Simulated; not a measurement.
**Varying the input for AuCN**

All trials start from this input:

```yaml
crystal:
  lattice:
    - [3.661579871, 0.0, 0.0]
    - [-1.8307899355, 3.1710211862, 0.0]
    - [0.0, 0.0, 5.113458]
  atoms:
    - { symbol: C, position: [0.0, 0.0, 0.39928] }
    - { symbol: Au, position: [0.0, 0.0, 0.019144] }
    - { symbol: "N", position: [0.0, 0.0, 0.627577] }
basis:
  ecutwfc: 420
kpoints:
  mp_grid: { grid: [6, 6, 4] }
hamiltonian:
  xc: pbe
scf:
  occupations: { method: gaussian, width: 0.1 }
output:
  forces: true
  stress: true
  eigenvalues: true
```

Command:

```bash
dft run input.yaml --threads 1 --pin off --max-ram 1331MiB --backend cpu --events-out ev --progress --plain --runs-dir out
```

The run converges in 7 SCF iterations on 21 irreducible k-points: pressure -0.92 GPa, largest force 0.195 eV/Å, gap on the sampled k-points 1.85 eV.

These settings were drawn at random to show what each does; none of the numbers is a converged property of the crystal. Each trial's input is given as a difference from the reference's; energies are extrapolated to zero smearing where there is one, and pressure is positive in compression. Charged cells sit in a uniform background, and their pressures hang on that convention.

Trial 1:

```diff
 hamiltonian:
-  xc: pbe
+  xc: pw92
```

The run converges in 8 SCF iterations on 21 irreducible k-points: pressure -6.41 GPa, largest force 0.229 eV/Å, gap on the sampled k-points 1.73 eV.

Trial 2:

```diff
 basis:
-  ecutwfc: 420
+  ecutwfc: "35 Ry"
 scf:
-  occupations: { method: gaussian, width: 0.1 }
+  occupations: { method: fermi_dirac, width: "600 K" }
```

The run converges in 7 SCF iterations on 21 irreducible k-points: energy 2.90 meV per atom below the reference, pressure -0.92 GPa, largest force 0.198 eV/Å, gap on the sampled k-points 1.85 eV.

Trial 3:

```diff
+total_charge: 2
 basis:
-  ecutwfc: 420
+  ecutwfc: "10 Ha"
 kpoints:
-  mp_grid: { grid: [6, 6, 4] }
+  mp_grid: { grid: [3, 3, 2] }
 hamiltonian:
+  hubbard:
+    sites: [{ species: Au, l: d, u_eff: 3.0 }]
+    projectors: ortho-atomic
 scf:
+  max_iter: 300
+accuracy: high
+dielectric:
+  field_mesh: kpoints
```

The program refuses the input:

```text
Error: dielectric: with output.stress: true / relax.cell: / md.ensemble: npt_langevin / elastic: — a dielectric run assembles no stress — the request is not carried onto its reference SCF, so the run would end without the tensor the deck asked for; drop the stress request and compute the stress in a separate scf run of the same crystal
```

Next try, with these keys changed back:

```diff
-dielectric:
-  field_mesh: kpoints
```

The run converges in 16 SCF iterations on 6 irreducible k-points: pressure -1.78 GPa (with the neutralising background of the charged cell), largest force 4.684 eV/Å, no gap. It warns that the cutoff lies under the recommended one, 420 eV for these potentials; that the count of filled bands differs between k-points. Under a U the state reached may not be the lowest.

Timing: 4 of the runs behind this (inputs of 3 atoms) took 1.4 to 2 s of wall time each, on one thread (processor not recorded). Among them: PBE+U single point, 1.4 s; PBE single point (2 runs), 1.9 to 2 s each. The times give a sense of scale, and aren't a controlled comparison. The program was a development build.
